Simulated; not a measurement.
# Calculated ¹⁷O NMR of the central transition for Mg3Si2H4O9

Cell: an entry of the Crystallography Open Database (COD), ions relaxed with PBE at fixed cell.

```cif
data_Mg3Si2H4O9
_symmetry_space_group_name_H-M 'P31m'
_symmetry_Int_Tables_number 157
_cell_length_a 5.3260
_cell_length_b 5.3260
_cell_length_c 7.2880
_cell_angle_alpha 90.000
_cell_angle_beta 90.000
_cell_angle_gamma 120.000
loop_
_atom_site_label
_atom_site_type_symbol
_atom_site_symmetry_multiplicity
_atom_site_Wyckoff_symbol
_atom_site_fract_x
_atom_site_fract_y
_atom_site_fract_z
Mg Mg 3 c 0.3313 0.0000 0.4600
Si Si 2 b 0.3333 0.6667 0.0755
H6 H 3 c 0.6504 0.0000 0.7263
H9 H 1 a 0.0000 0.0000 0.1732
O10 O 2 b 0.3333 0.6667 0.2955
O12 O 3 c 0.5158 0.0000 0.9903
O15 O 3 c 0.6649 0.0000 0.5938
O18 O 1 a 0.0000 0.0000 0.3056
```

One atom of each set is listed.

Method: Kohn–Sham DFT, PBE, plane waves and PAW, scalar-relativistic, 420 eV cutoff, Γ-centred 5×5×3 k-points, Fermi–Dirac smearing 0.02 eV.

¹⁷O has I = 5/2 and Q = -25.58 mb (Pyykkö 2018); at 23.5 T its Larmor frequency is ν₀ = 135.7 MHz. Only the quadrupole interaction is simulated: positions count from each site's isotropic chemical shift, and J coupling is left out, as are shift anisotropy and dipolar coupling, which fast spinning averages.

Task: What does the ¹⁷O spectrum (fast magic-angle spinning) show for each site?

Result: 

| site | first shell | C_Q (MHz) | η | P_Q (MHz) | δ_QIS (ppm) | breadth (kHz) |
| --- | --- | --- | --- | --- | --- | --- |
| O10 | 1 Si at 1.60 Å, 3 Mg at 2.15 Å | -3.27 | 0.00 | 3.27 | -3.48 | 1.01 |
| O12 | 2 Si at 1.66 Å, angle 136°; also 1 H at 2.05 Å | -5.71 | 0.30 | 5.79 | -10.9 | 3.40 |
| O15 | 1 H at 0.97 Å, 3 Mg at 2.02–2.03 Å | -7.82 | 0.00 | 7.82 | -19.9 | 5.80 |
| O18 | 1 H at 0.96 Å, 3 Mg at 2.09 Å | -8.61 | 0.00 | 8.61 | -24.2 | 7.02 |

δ_QIS = −(ν_Q²/30ν₀²)[I(I+1) − 3/4](1 + η²/3) × 10⁶ ppm with ν_Q = 3|C_Q|/[2I(2I−1)]; it falls as 1/B₀² in ppm, and the breadth as 1/B₀ in kHz.

An axis of threefold or higher order runs through O10 and O18, so V_zz lies along it and η is zero. At O12 V_zz runs parallel to the line that joins its two neighbours (within 1°). At O15 V_zz points along its shortest bond, to H (within 1°).

The entry's hydrogen positions were far off; the other atoms hardly move on relaxation.

Timing: the run behind this (18 atoms in its input) needed 82 s on one thread of Intel Xeon Platinum 8488C (Sapphire Rapids). The command was `dft run input.yaml --threads 1 --pin off --max-ram 2560MiB --backend cpu --events-out ev --progress --plain --runs-dir out`. The host was shared, so the time is rough. The program was a development build.
